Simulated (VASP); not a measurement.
# TePtSe (P3m1) in VASP: a series of runs, part 2 of 2

VASP 6.6.1. Earlier steps stand in the parts before.

### Step 3. Single point, LDA+U, collinear spin, zero start

INCAR

```
PREC = Accurate
ENCUT = 520
EDIFF = 1E-6
ISMEAR = 0
SIGMA = 0.05
LREAL = F
LASPH = T
NELM = 60
ALGO = Fast
ISIF = 2
LWAVE = F
LCHARG = F
ISPIN = 2
MAGMOM = 0 0 0
LORBIT = 11
LMAXMIX = 4
LDAU = T
LDAUTYPE = 2
LDAUL = 2 -1 -1
LDAUU = 5 0 0
LDAUJ = 0 0 0
LDAUPRINT = 1
```

KPOINTS

```
Automatic mesh
0
Gamma
  6 6 4
```

POSCAR

```
TePtSe
1.0
    3.9076679000      0.0000000000      0.0000000000
   -1.9538339500      3.3841396700      0.0000000000
    0.0000000000      0.0000000000      5.3424151500
Pt Se Te
1 1 1
Direct
    0.3333333333      0.6666666667      0.9924856600
    0.6666666667      0.3333333333      0.7548986700
    0.0000000000      0.0000000000      0.2526146700
```

Potentials or basis: VASP PAW LDA potentials, release 64 (Pt, Se, Te).

Launch:

```sh
> cat potpaw_LDA.64/Pt/POTCAR potpaw_LDA.64/Se/POTCAR potpaw_LDA.64/Te/POTCAR > POTCAR
> mpirun -np 1 vasp_std > vasp.out
```

The run converged. Its results:

* Free energy: -13.3076 eV
* Pressure: -6.9 GPa
* Largest force: 0.344 eV/Å
* Band gap on the k mesh: none (metal or under the smearing width)
* Net moment: 0.00 μB per cell
* Valence electrons inside the program's atomic spheres: Pt 9.71; Se 3.73; Te 3.32

Forces on the atoms (eV/Å):
```
Pt   0.000  0.000  0.017
Se   0.000  0.000  0.327
Te   0.000  0.000 -0.344
```

Stress tensor (GPa, compression positive):
```
-6.89  0.00  0.00
 0.00 -6.89  0.00
 0.00  0.00 -6.80
```

Levels at points of the mesh, in eV from the Fermi level:
Spin up:
```csv
k point,band 7,band 8,band 9,band 10,band 11,band 12,band 13,band 14,band 15
"(0.00, 0.00, 0.00)",-4.75,-3.24,-0.59,-0.59,0.80,1.34,1.34,3.19,4.45
"(0.50, 0.00, 0.00)",-4.33,-3.69,-3.35,-3.10,-3.00,0.31,2.16,4.02,5.60
"(0.00, 0.00, 0.50)",-4.77,-2.60,-1.76,-1.01,-1.01,2.11,2.11,4.62,5.90
"(0.50, 0.00, 0.50)",-4.53,-4.27,-3.81,-2.31,-0.99,0.78,1.23,3.99,4.55
```
Spin down:
| k point | band 8 | band 9 | band 10 | band 11 | band 12 | band 13 | band 14 | band 15 |
| --- | --- | --- | --- | --- | --- | --- | --- | --- |
| (0.00, 0.00, 0.00) | -3.24 | -0.59 | -0.59 | 0.80 | 1.34 | 1.34 | 3.19 | 4.45 |
| (0.50, 0.00, 0.00) | -3.69 | -3.35 | -3.10 | -3.00 | 0.31 | 2.16 | 4.02 | 5.60 |
| (0.00, 0.00, 0.50) | -2.60 | -1.76 | -1.01 | -1.01 | 2.11 | 2.11 | 4.62 | 5.89 |
| (0.50, 0.00, 0.50) | -4.27 | -3.81 | -2.31 | -0.99 | 0.78 | 1.23 | 3.99 | 4.55 |

Eigenvalues of the final occupation matrices:
```tsv
site	spin	trace	eigenvalues
site 1 d	1	4.27	0.75 0.75 0.93 0.93 0.93
site 1 d	2	4.27	0.75 0.75 0.93 0.93 0.93
```

Spin-orbit coupling is left out, which matters for the levels of Pt, Te.

### Step 4. Single point, LDA+U, collinear spin, random start

INCAR

```
SYSTEM = TePtSe
PREC = Accurate
ENCUT = 520
EDIFF = 1E-7
ISMEAR = 0
SIGMA = 0.05
LREAL = .FALSE.
LASPH = .TRUE.
NELM = 100
ALGO = Fast
ISIF = 2
LWAVE = .FALSE.
LCHARG = .FALSE.
ISPIN = 2
MAGMOM = -0.14 0 0
LORBIT = 11
LMAXMIX = 4
LDAU = .TRUE.
LDAUTYPE = 2
LDAUL = 2 -1 -1
LDAUU = 5 0 0
LDAUJ = 0 0 0
LDAUPRINT = 1
GGA = CA
```

KPOINTS

```
regular mesh
0
G
  6 6 4
  0 0 0
```

POSCAR is that of step 3.

Launch:

```sh
> cat potpaw_LDA.64/Pt/POTCAR potpaw_LDA.64/Se/POTCAR potpaw_LDA.64/Te/POTCAR > POTCAR
> mpirun -np 1 vasp_std > vasp.out
```

The run converged. Its results:

| Item | Value |
| --- | --- |
| Free energy | -13.3076 eV |
| Pressure | -6.9 GPa |
| Largest force | 0.344 eV/Å |
| Band gap on the k mesh | none (metal or under the smearing width) |
| Net moment | 0.00 μB per cell |
| Valence electrons inside the program's atomic spheres | Pt 9.71; Se 3.73; Te 3.32 |

Forces on the atoms (eV/Å):
```
Pt   0.000  0.000  0.017
Se   0.000  0.000  0.327
Te   0.000  0.000 -0.344
```

Stress tensor (GPa, compression positive):
```
-6.89  0.00  0.00
 0.00 -6.89  0.00
 0.00  0.00 -6.80
```

Levels at points of the mesh, in eV from the Fermi level:
Spin up:
```csv
k point,band 7,band 8,band 9,band 10,band 11,band 12,band 13,band 14,band 15
"(0.00, 0.00, 0.00)",-4.75,-3.24,-0.59,-0.59,0.80,1.34,1.34,3.19,4.45
"(0.50, 0.00, 0.00)",-4.33,-3.69,-3.35,-3.10,-3.00,0.31,2.16,4.02,5.60
"(0.00, 0.00, 0.50)",-4.77,-2.60,-1.76,-1.01,-1.01,2.11,2.11,4.62,5.90
"(0.50, 0.00, 0.50)",-4.53,-4.27,-3.81,-2.31,-0.99,0.78,1.23,3.99,4.55
```
Spin down:
| k point | band 9 | band 10 | band 11 | band 12 | band 13 | band 14 |
| --- | --- | --- | --- | --- | --- | --- |
| (0.00, 0.00, 0.00) | -0.59 | -0.59 | 0.80 | 1.34 | 1.34 | 3.19 |
| (0.50, 0.00, 0.00) | -3.35 | -3.10 | -3.00 | 0.31 | 2.16 | 4.02 |
| (0.00, 0.00, 0.50) | -1.76 | -1.01 | -1.01 | 2.11 | 2.11 | 4.62 |
| (0.50, 0.00, 0.50) | -3.81 | -2.31 | -0.99 | 0.78 | 1.23 | 3.99 |

Eigenvalues of the final occupation matrices:
| site | spin | trace | eigenvalues |
| --- | --- | --- | --- |
| site 1 d | 1 | 4.27 | 0.75 0.75 0.93 0.93 0.93 |
| site 1 d | 2 | 4.27 | 0.75 0.75 0.93 0.93 0.93 |

### Step 5. Single point, LDA+U, collinear spin, ferromagnetic start

INCAR

```
PREC = Accurate
ENCUT = 520
EDIFF = 1E-7
ISMEAR = 0
SIGMA = 0.05
LREAL = False
LASPH = True
NELM = 60
ALGO = Normal
ISIF = 2
LWAVE = False
LCHARG = False
ISPIN = 2
MAGMOM = 0.5 0 0
LORBIT = 11
NUPDOWN = 4
LMAXMIX = 4
LDAU = True
LDAUTYPE = 2
LDAUL = 2 -1 -1
LDAUU = 5 0 0
LDAUJ = 0 0 0
LDAUPRINT = 1
GGA = CA
```

KPOINTS

```
Automatic mesh
0
Gamma
  6 6 4
```

POSCAR is that of step 4.

Launch:

```sh
> cat potpaw_LDA.64/Pt/POTCAR potpaw_LDA.64/Se/POTCAR potpaw_LDA.64/Te/POTCAR > POTCAR
> mpirun -np 1 vasp_std > vasp.out
```

Hardware: 1 thread of Intel Xeon 6975P-C (Granite Rapids), shared host.

It converged, with:

- Free energy: -9.1519 eV
- Pressure: 6.9 GPa
- Largest force: 1.078 eV/Å
- Net moment: 4.00 μB per cell
- Site moments: Pt +1.20; Se +0.89; Te +0.86 μB
- Valence electrons inside the program's atomic spheres: Pt 9.73; Se 3.73; Te 3.36

Forces in eV/Å, atoms in the order of the input:
```
Pt   0.000  0.000 -0.653
Se   0.000  0.000 -0.425
Te   0.000  0.000  1.078
```

Stress tensor (GPa, compression positive):
```
6.10 0.00 0.00
0.00 6.10 0.00
0.00 0.00 8.34
```

Eigenvalues of the final occupation matrices:
| site | spin | trace | eigenvalues |
| --- | --- | --- | --- |
| site 1 d | 1 | 4.86 | 0.94 0.94 0.94 1.02 1.02 |
| site 1 d | 2 | 3.81 | 0.64 0.64 0.84 0.84 0.84 |

Caveat: the moment is held away from its start; the total moment is fixed, so each spin has its own Fermi level; forces of over 1 eV/Å show positions far from the minimum, so gaps and moduli don't describe the material at rest. The state reached can hang on the start; a lower one may exist.

### Step 6. Single point, PBEsol+U, collinear spin, ferromagnetic start

INCAR

```
SYSTEM = TePtSe
PREC     = Accurate       ! precision mode
ENCUT    = 520            ! plane-wave cutoff, eV
EDIFF    = 1E-6           ! SCF threshold, eV
ISMEAR   = 0              ! smearing method
SIGMA    = 0.05           ! smearing width, eV
LREAL    = .False.        ! projectors in reciprocal space
LASPH    = .True.         ! aspherical terms in the spheres
NELM     = 100            ! most SCF steps
ALGO     = Normal         ! electronic algorithm
ISIF     = 2              ! what is computed and relaxed
LWAVE    = .False.        ! write WAVECAR
LCHARG   = .False.        ! write CHGCAR
ISPIN    = 2              ! spin polarisation
MAGMOM   = 0.5 0 0        ! initial moments
LORBIT   = 11             ! projections on sites
LMAXMIX  = 4              ! l up to which the mixer works
LDAU     = .True.         ! DFT+U
LDAUTYPE = 2            
LDAUL    = 2 -1 -1        ! shell
LDAUU    = 6 0 0          ! U, eV
LDAUJ    = 0 0 0        
LDAUPRINT= 1            
GGA      = PS             ! functional
NBANDS   = 22             ! bands
```

KPOINTS

```
Automatic mesh
0
Gamma
  6 6 4
  0 0 0
```

POSCAR is that of step 5.

Potentials or basis: VASP PAW PBE potentials, release 64 (Pt, Se, Te).

Launch:

```sh
> cat potpaw_PBE.64/Pt/POTCAR potpaw_PBE.64/Se/POTCAR potpaw_PBE.64/Te/POTCAR > POTCAR
> mpirun -np 1 vasp_std > vasp.out
```

Hardware: 1 thread of Intel Xeon 6975P-C (Granite Rapids), shared host.

Results (log left out):

```
Free energy                                           : -11.6139 eV
Pressure                                              : -5.6 GPa
Largest force                                         : 0.295 eV/Å
Band gap on the k mesh                                : none (metal or under the smearing width)
Net moment                                            : 0.00 μB per cell
Valence electrons inside the program's atomic spheres : Pt 9.79; Se 3.71; Te 3.29
```

Forces on the atoms (eV/Å):
```
Pt   0.000  0.000  0.013
Se   0.000  0.000  0.282
Te   0.000  0.000 -0.295
```

Levels at points of the mesh, in eV from the Fermi level:
Spin up:
```
           k point  band 9  band 10  band 11  band 12  band 13  band 14
(0.00, 0.00, 0.00)   -0.56    -0.56     0.84     1.33     1.33     3.24
(0.50, 0.00, 0.00)   -3.36    -3.14    -2.98     0.29     2.16     4.00
(0.00, 0.00, 0.50)   -1.80    -0.98    -0.98     2.11     2.11     4.67
(0.50, 0.00, 0.50)   -3.95    -2.29    -0.96     0.77     1.23     4.03
```
Spin down:
```csv
k point,band 9,band 10,band 11,band 12,band 13,band 14
"(0.00, 0.00, 0.00)",-0.56,-0.56,0.84,1.33,1.33,3.24
"(0.50, 0.00, 0.00)",-3.36,-3.14,-2.98,0.29,2.16,4.00
"(0.00, 0.00, 0.50)",-1.80,-0.98,-0.98,2.11,2.11,4.67
"(0.50, 0.00, 0.50)",-3.95,-2.29,-0.96,0.77,1.23,4.03
```

Eigenvalues of the final occupation matrices:
| site | spin | trace | eigenvalues |
| --- | --- | --- | --- |
| site 1 d | 1 | 4.33 | 0.76 0.76 0.94 0.94 0.94 |
| site 1 d | 2 | 4.33 | 0.76 0.76 0.94 0.94 0.94 |

Caveat: the PAW data sets were made with another functional, which shifts forces and pressure a little.

### Step 7. The runs side by side

| level | potentials or basis | spin | U | fixed moment (μB) | gap on the mesh (eV) | pressure (GPa) | moment (μB) | largest force (eV/Å) |
| --- | --- | --- | --- | --- | --- | --- | --- | --- |
| LDA+U | VASP PAW LDA potentials, release 64 (Pt, Se, Te) | collinear, ferromagnetic start | Pt d U = 5 eV | - | none | -6.9 | 0.00 | 0.34 |
| LDA+U | VASP PAW LDA potentials, release 64 (Pt, Se, Te) | collinear, zero start | Pt d U = 5 eV | - | none | -6.9 | 0.00 | 0.34 |
| LDA+U | VASP PAW LDA potentials, release 64 (Pt, Se, Te) | collinear, random start | Pt d U = 5 eV | - | none | -6.9 | 0.00 | 0.34 |
| LDA+U | VASP PAW LDA potentials, release 64 (Pt, Se, Te) | collinear, ferromagnetic start | Pt d U = 5 eV | 4 | - | 6.9 | 4.00 | 1.08 |
| PBEsol+U | VASP PAW PBE potentials, release 64 (Pt, Se, Te) | collinear, ferromagnetic start | Pt d U = 6 eV | - | none | -5.6 | 0.00 | 0.29 |

Alike in all rows: task single point; cell as given; k mesh 6 × 6 × 4; cutoff (eV) 520; smearing gaussian 0.05 eV.

Caveats: the moment is held away from its start (some runs); the total moment is fixed, so each spin has its own Fermi level (some runs); forces of over 1 eV/Å show positions far from the minimum, so gaps and moduli don't describe the material at rest (some runs); the PAW data sets were made with another functional, which shifts forces and pressure a little (some runs).

Total energies depend on the potentials used, so only differences within one code and one set of settings carry meaning.
